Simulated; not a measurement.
Zr2CN:

```xyz
4
Lattice="1.6450 0.9497 5.3726 -1.6450 0.9497 5.3726 0.0000 -1.8995 5.3726" Properties=species:S:1:pos:R:3 pbc="T T T"
Zr    0.0000    0.0000    4.0445
Zr    0.0000    0.0000   12.0734
N     0.0000    0.0000    8.0589
C     0.0000    0.0000    0.0000
```

The cell comes from a database or a generator and needn't be the stable form of this composition.

Base run:

| Quantity | Value |
| --- | --- |
| Program | unnamed code |
| Functional | PBEsol |
| Potentials or basis | all-electron LAPW, scalar-relativistic |
| Cutoff | 252 eV (chosen from the basis error) |
| Basis error allowed | 0.002 eV/atom |
| k mesh | 9 × 9 × 9 |
| Occupations | fermi-dirac, width 0.05 eV |
| Spin | no spin polarisation |

Its results: pressure -5.8 GPa; largest force 0.088 eV/Å.

Problem. After a change of settings the same cell gave: pressure -0.2 GPa; largest force 0.011 eV/Å. Which change was it?
A. potentials or basis from all-electron LAPW, scalar-relativistic to all-electron LAPW, non-relativistic
B. potentials or basis from all-electron LAPW, scalar-relativistic to all-electron LAPW, inner shells corrected to Dirac's equation
C. potentials or basis from all-electron LAPW, scalar-relativistic to all-electron PAW datasets made for the crystal
D. functional from PBEsol to r2SCAN

Solution. D.

The runs don't all hold the same shells in valence.

Cost: 7 timed runs behind this (inputs of 4 atoms) needed 7.2 to 31 s of wall time each (median 29 s), on 2 threads of Arm Neoverse V2. Among them: PBEsol single point, 7.2 s; PBEsol band structure (4 runs), 14 to 31 s each; r2SCAN band structure, 30 s. Each time covers all that its run computed. The hosts were shared with other jobs. The program was a development build.
